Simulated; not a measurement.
# ErAl2Ge2 (P-3m1): band structure with PBEsol

Aim: the band structure of ErAl2Ge2 with PBEsol.

All numbers are computed with an electronic-structure code; they aren't measurements. Logs are shortened: lines on timing, memory, paths and dates and some standing lists are left out, and cuts for length are marked.

### Step 1. The structure

It takes space group P-3m1 (No. 164, trigonal). The conventional cell has a = 4.222 Å, b = 4.222 Å, c = 6.566 Å, α = 90.00°, β = 90.00°, γ = 120.00°. Er (site symmetry -3m) is surrounded by 6 Ge at 2.96 Å and 6 Al at 3.37 Å. Around Ge (site symmetry 3m) lie 4 Al at 2.52 to 2.56 Å. Around Al (site symmetry 3m) lie 4 Ge at 2.52 to 2.56 Å.

The cell is a database's computed one.

### Step 2. Band structure, PBEsol, collinear spin, ferromagnetic start

The input, input.yaml:

```yaml
crystal:
  lattice:
    - [4.2222385088, 0.0, 0.0]
    - [-2.1111192544, 3.6565658095, 0.0]
    - [0.0, 0.0, 6.56608415]
  atoms:
    - { symbol: Er, position: [0.0, 0.0, 0.0], spin: 3.0 }
    - { symbol: Ge, position: [0.3333333333, 0.6666666667, 0.25666414] }
    - { symbol: Ge, position: [0.6666666667, 0.3333333333, 0.74333586] }
    - { symbol: Al, position: [0.3333333333, 0.6666666667, 0.64592182] }
    - { symbol: Al, position: [0.6666666667, 0.3333333333, 0.35407818] }
hamiltonian:
  xc: pbesol
  pseudopotentials: { kind: paw }
magnetization:
  spin_polarized: true
kpoints:
  mp_grid: { grid: [7, 7, 4] }
  band_path:
    path:
      - [[0.0, 0.0, 0.0], [0.5, 0.0, 0.0], [0.3333333333, 0.3333333333, 0.0], [0.0, 0.0, 0.0], [0.0, 0.0, 0.5], [0.5, 0.0, 0.5], [0.3333333333, 0.3333333333, 0.5], [0.0, 0.0, 0.5]]
      - [[0.5, 0.0, 0.5], [0.5, 0.0, 0.0]]
      - [[0.3333333333, 0.3333333333, 0.0], [0.3333333333, 0.3333333333, 0.5]]
    npoints: 14
scf:
  occupations: { method: fermi_dirac, width: 0.05 }
  n_extra_bands: 12
output:
  forces: true
  stress: true
  eigenvalues: true
  fatbands: true
```

Potentials or basis: built-in PAW.

On the command line:

```console
$ dft run input.yaml --threads 2 --pin off --max-ram 5632MiB --backend cpu --events-out ev --progress --plain --runs-dir out
```

The program printed:

```text
Warning: where this run starts from atoms, the 4f shell of Er (site 0, from 0) starts with a moment of 2.52 μB, by Hund's first rule and in the place of the 3.00 μB that the deck gives it, the electrons of either spin spread evenly over its orbitals. The first iterations hold it so, then one of them chooses the order of the orbitals in the run's own bands; that SCF has its whole band count from the start. To start from spheres of the given moment, with no order chosen, type scf.initial_density.shell_occupations: []
Warning: RAYON_NUM_THREADS=2 ignored (pool sized by the plan → 2); use --threads N
Er: projections on atomic orbitals take those of the free atom [Kr 4d10] 4f12 5s2 5p6 5d0 6s2, of charge +0.00 (hamiltonian.pseudopotentials.projection_atoms); the dataset's partial waves leave at most 1.3e-4 of an orbital's norm unspanned inside its sphere
scf.n_extra_bands = 12 over 28 filled bands (N_el = 56.0): the run solves 40 bands
Engine: dft, x86_64-unknown-linux-gnu
Pseudopotentials: kind: paw
Pseudopotential: Er, paw, valence charge 22, recommended cutoff 420 eV (normal), Er.paw
Pseudopotential: Ge, paw, valence charge 14, recommended cutoff 420 eV (normal), Ge.paw
Pseudopotential: Al, paw, valence charge 3, recommended cutoff 420 eV (normal), Al.paw
Functional definition: PBEsol
  exchange = pbesol_x
  correlation = pbesol_c
Crystal: 5 atoms, lattice volume = 101.373 Å³
Basis set: ecut = 420 eV, 1971 PW (Γ), exchange–correlation on 60×60×90 points (8 copies of the dense FFT grid, shifted against one another)
Bands: 40, of which v1, the nominal top of the filled ones, is band 28 counted from 1 (27 counted from 0)
Symmetry: 12 space group operations
Space group: P-3m1 (ITA 164), of the structure as read, at distance tolerance 4.7e-5 Å
Magnetic group: BNS 164.85 (UNI 1315), of the structure as read, at distance tolerance 4.7e-5 Å
k-points: 28 of 196
Non-local potential: Er, projectors of the file, l = 0: 3, l = 1: 2, l = 2: 2, l = 3: 3
Non-local potential: Ge, projectors of the file, l = 0: 2, l = 1: 2, l = 2: 3, l = 3: 1
Non-local potential: Al, projectors of the file, l = 0: 2, l = 1: 2, l = 2: 1
PAW form: soft (Blöchl's): semilocal exchange-correlation on the pseudo side does not see the compensation charge
PAW frozen core: Er, regenerated for the run's functional, and the local potential with it (the file was generated under x = pbe(κ = 0.804, μ = 0.2195149727645171), c = pbe(β = 0.06672455060314922))
PAW frozen core: Ge, regenerated for the run's functional, and the local potential with it (the file was generated under x = pbe(κ = 0.804, μ = 0.2195149727645171), c = pbe(β = 0.06672455060314922))
PAW frozen core: Al, regenerated for the run's functional, and the local potential with it (the file was generated under x = pbe(κ = 0.804, μ = 0.2195149727645171), c = pbe(β = 0.06672455060314922))
PAW one-centre angular grid: Er, 590 points (default); XC on 64 Gauss nodes
PAW one-centre angular grid: Ge, 590 points (default); XC on 64 Gauss nodes
PAW one-centre angular grid: Al, 110 points (default); XC on 64 Gauss nodes
Initial density: superposition of atomic densities (chi_scale 0.1, normalization cell, long waves kept (reshape's long-wave potential 0.05 eV rms))
Initial wavefunctions: pseudopotential atomic-orbital guess
Functional: x = pbesol(κ = 0.804, μ = 0.12345679012345678), c = pbesol(β = 0.046)
[... 69 lines left out ...]
Magnetization: 2.4225 μB (29.2112 up, 26.7888 down)
Absolute magnetization: 2.5073 μB (∫|ρ↑−ρ↓|, with the PAW one-centre terms)
Spin contamination: 0.0503 ħ² per cell (⟨S²⟩ above its minimum at these occupations)
Per-site moments (μB) at R_I (Å): [(2.452733012952224, 1.2224620895521976), (-0.0016910299429411663, 1.039594744353754), (-0.0016910299429412582, 1.039594744353754), (-0.004194030923123063, 1.039594744353754), (-0.004194030923123076, 1.039594744353754)]
Free energy (F): -21531.785277 eV
Harris-Foulkes:  -21531.785277 eV  (|F-HF|=9.11e-8)
Internal energy: -21531.716860 eV  (E = F + TS)
E sigma→0 (E₀):  -21531.751069 eV
Entropy (-TS):   -0.068417 eV (-13.683 meV/atom)
Fermi energy:    10.374900 eV
--- Per-component energies (eV) ---
  E_band       = -237.440779
  E_kinetic    = 650.290899
  E_local      = -10410.177753  (includes V_loc(G=0)·N_el)
  E_nonlocal   = 1539.698512
  E_hartree    = 4586.677373
  E_xc         = -424.623217
  E_vxc        = -418.119243  (∫ρ·V_xc dr)
  E_paw        = -11886.002797  (= ΣΔE_a)
  E_vpaw       = -772.510891  (= ΣTr[D̂ρ^β])
  E_aug_tail   = 0.000572  (compensation charges beyond the density's cutoff)
  E_ewald      = -5590.423307
  E_core_change = 2.842859  (= ΣΔE_core)
  E_smearing   = -0.068417  (= −TS)
  E_closure    = 0.000000  (closes the sum)
  Σ components = -21531.785277   (vs F -21531.785277, Δ=0.00e0)
--- Forces (eV/Å), atoms counted from 1 ---
  atom   1  Er     0.00000000     0.00000000     0.00000000
  atom   2  Ge    -0.01198496    -0.00691952    -0.25980071
  atom   3  Ge     0.01198496     0.00691952     0.25980071
  atom   4  Al     0.00973199     0.00561877    -0.03700912
  atom   5  Al    -0.00973199    -0.00561877     0.03700912
  max |Σ_I F_I| component: 6.94e-18 eV/Å
--- Stress (GPa, compression-positive) ---
       -0.020902      -0.001357      -0.085227
       -0.001357      -0.019336      -0.049206
       -0.085236      -0.049211       1.898177
  P = ⅓ Tr σ = 0.6193 GPa (6.193 kbar)
--- Band table (eV; the first three rows and the last of 120) ---
  k-point 0 ↑: bands = ["-39.0082", "-13.8808", "-13.8798", "-13.8519", "-13.8515", "-13.8375", "-13.8305", "-13.8193", "-13.8191", "-13.8181", "-13.8179", "-13.1909", "-13.0706", "-13.0558", "-1.1617", "1.2027", "4.6108", "7.6108", "7.6582", "7.6614", "8.1342", "8.1353", "8.3013", "8.3971", "8.4002", "8.4304", "9.8010", "10.3721", "10.3790", "11.4505", "11.7459", "11.7577", "11.7577", "12.3734", "12.7140", "12.7150", "12.8411", "12.8430", "15.5438", "15.7852"]
  k-point 1 ↑: bands = ["-39.0082", "-13.8824", "-13.8813", "-13.8506", "-13.8502", "-13.8372", "-13.8307", "-13.8190", "-13.8187", "-13.8181", "-13.8179", "-13.1915", "-13.0707", "-13.0559", "-0.9837", "0.7164", "5.4280", "7.6034", "7.6392", "7.6565", "8.2174", "8.2979", "8.3997", "8.4108", "8.4177", "8.4615", "9.3352", "9.7719", "9.7784", "10.2034", "11.5413", "11.5425", "11.7327", "13.1254", "13.1257", "13.8097", "13.9092", "13.9100", "14.8748", "16.9768"]
  k-point 2 ↑: bands = ["-39.0082", "-13.8838", "-13.8827", "-13.8495", "-13.8491", "-13.8368", "-13.8308", "-13.8184", "-13.8182", "-13.8182", "-13.8181", "-13.1921", "-13.0708", "-13.0560", "-0.6937", "0.1882", "6.7660", "7.5548", "7.6242", "7.6258", "7.8232", "8.2809", "8.3669", "8.4201", "8.4215", "8.8590", "8.8609", "9.0379", "9.0551", "10.1762", "11.3282", "11.3295", "11.5528", "14.1352", "14.1356", "14.3020", "14.7745", "14.7752", "15.7326", "15.7327"]
  k-point 59 ↓: bands = ["-37.9520", "-13.8666", "-13.8585", "-13.8508", "-13.8496", "-13.8293", "-13.8291", "-13.8227", "-13.8216", "-13.8184", "-13.8178", "-12.4666", "-12.4170", "-12.3758", "0.7366", "1.5011", "4.2417", "4.3706", "6.5849", "7.5593", "8.1463", "9.0642", "9.6862", "9.6919", "9.7449", "9.8508", "10.3936", "10.4189", "10.4579", "10.9278", "11.7422", "11.9967", "13.2184", "13.8415", "14.3481", "14.7648", "16.4553", "16.5330", "17.7214", "17.8296"]
```

Wall time 60 s (2 threads of Intel Xeon Platinum 8375C at 2.90GHz (Ice Lake), shared host); peak memory 0.78 GiB.

Results:

```
Free energy            : -21531.7853 eV
Pressure               : 0.6 GPa
Band gap on the k mesh : none (metal or under the smearing width)
Net moment             : 2.42 μB per cell
Absolute moment        : 2.51 μB per cell
Site moments           : Er +2.45; Ge -0.00; Al -0.00 μB
```

Stress tensor (GPa, compression positive):
```
-0.02  0.00 -0.09
 0.00 -0.02 -0.05
-0.09 -0.05  1.90
```

Levels at the corners of the path, in eV from the Fermi level:
Spin up:
```csv
point,band 25,band 26,band 27,band 28,band 29,band 30,band 31,band 32,band 33,band 34
Γ,-1.97,-1.94,-0.57,0.00,0.00,1.08,1.37,1.38,1.38,2.00
M,-2.01,-1.97,-1.96,-1.91,-1.87,-1.01,2.32,2.61,3.94,3.99
K,-2.47,-1.97,-1.96,-1.94,-1.93,1.30,3.04,3.04,3.06,3.27
Γ,-1.97,-1.94,-0.57,0.00,0.00,1.08,1.37,1.38,1.38,2.00
A,-1.95,-1.52,-1.51,-1.34,-1.32,-0.20,0.95,0.95,1.18,3.76
L,-2.05,-1.96,-1.96,-1.29,-0.89,-0.30,0.33,1.81,1.90,2.78
H,-2.07,-1.96,-1.95,-1.70,-1.70,1.22,1.22,2.87,3.69,4.22
A,-1.95,-1.52,-1.51,-1.34,-1.32,-0.20,0.95,0.95,1.18,3.76
L,-2.05,-1.96,-1.96,-1.29,-0.89,-0.30,0.33,1.81,1.90,2.78
M,-2.01,-1.97,-1.96,-1.91,-1.87,-1.01,2.32,2.61,3.94,3.99
K,-2.47,-1.97,-1.96,-1.94,-1.93,1.30,3.04,3.04,3.06,3.27
H,-2.07,-1.96,-1.95,-1.70,-1.70,1.22,1.22,2.87,3.69,4.22
```
Spin down:
```
point  band 24  band 25  band 26  band 27  band 28  band 29  band 30  band 31
    Γ    -0.61    -0.31    -0.28     0.01     0.44     0.52     1.35     1.46
    M    -0.68    -0.68    -0.62    -0.61     0.06     0.09     0.09     2.38
    K    -0.68    -0.67    -0.63     0.05     0.08     0.10     1.39     3.14
    Γ    -0.61    -0.31    -0.28     0.01     0.44     0.52     1.35     1.46
    A    -0.68    -0.65    -0.56    -0.19     0.04     0.13     0.17     1.02
    L    -0.68    -0.54    -0.53    -0.24    -0.15     0.09     0.14     0.63
    H    -0.69    -0.64    -0.62     0.07     0.07     0.10     1.30     1.30
    A    -0.68    -0.65    -0.56    -0.19     0.04     0.13     0.17     1.02
    L    -0.68    -0.54    -0.53    -0.24    -0.15     0.09     0.14     0.63
    M    -0.68    -0.68    -0.62    -0.61     0.06     0.09     0.09     2.38
    K    -0.68    -0.67    -0.63     0.05     0.08     0.10     1.39     3.14
    H    -0.69    -0.64    -0.62     0.07     0.07     0.10     1.30     1.30
```

Caveat: the magnetic or orbital state may not be the lowest; spin-orbit coupling is left out, which moves the levels of the heavy elements; without U or exact exchange the f levels are misplaced, which can close gaps and shift moments and volumes; the PAW data sets come from PBE, with cores solved anew for the run's functional, which leaves a small shift of forces and pressure. The state reached can hang on the start; a lower one may exist.
